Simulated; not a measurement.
# TiAu under changes of volume

One of the cells (17.588 Å³/atom); the others are scaled copies at fixed shape and fractional positions:

```xyz
2
Lattice="2.9865 0.0000 0.0000 -1.4932 2.5864 0.0000 0.0000 0.0000 4.5540" Properties=species:S:1:pos:R:3 pbc="T T T"
Au    0.0000    1.7242    2.2770
Ti    0.0000    0.0000    0.0000
```

Measurements of this composition are mostly on another form, of space group No. 51.

```yaml
Program: an electronic-structure code
Functional: PBE
Potentials_or_basis: all-electron LAPW, scalar-relativistic
Cutoff: 256 eV (chosen from the basis error)
Basis_error_allowed: 0.0005 eV/atom
k_mesh: 10 × 10 × 6
Occupations: fermi-dirac, width 0.05 eV
Spin: no spin polarisation
```

```csv
volume (Å³/atom),energy over the lowest point (meV/atom),pressure (GPa)
16.533,?,?
16.884,6.40,4.5
17.236,0.12,1.5
17.588,0.00,-1.2
17.940,5.32,-3.5
18.291,15.47,-5.6
18.643,29.90,-7.4
```

What does the run at 16.533 Å³/atom give?

Energy over the lowest point 19.62 meV/atom; pressure 7.8 GPa.

Worked out: A Birch-Murnaghan fit of order 3 (a polynomial in V^(-2/3)) to the other rows has its minimum at 17.42 Å³/atom with B0 = V·E''(V) = 130 GPa and B' = 5.0 at fixed shape and positions, which overstates the stiffness. It gives 19.58 meV/atom at 16.533 Å³/atom, against the run's 19.62, and -dE/dV = 7.7 GPa, against 7.8.

Energies are extrapolated to zero smearing.

Run times: 7 timed runs behind this (PBE single point; inputs of 2 atoms) took 35 to 39 s of wall time each (median 36 s), on one thread of Arm Neoverse V2. Launch command: `dft run input.yaml --threads 1 --pin off --max-ram 3072MiB --backend cpu --events-out ev --progress --plain --runs-dir out`. The hosts were shared with other jobs. The program was a development build.
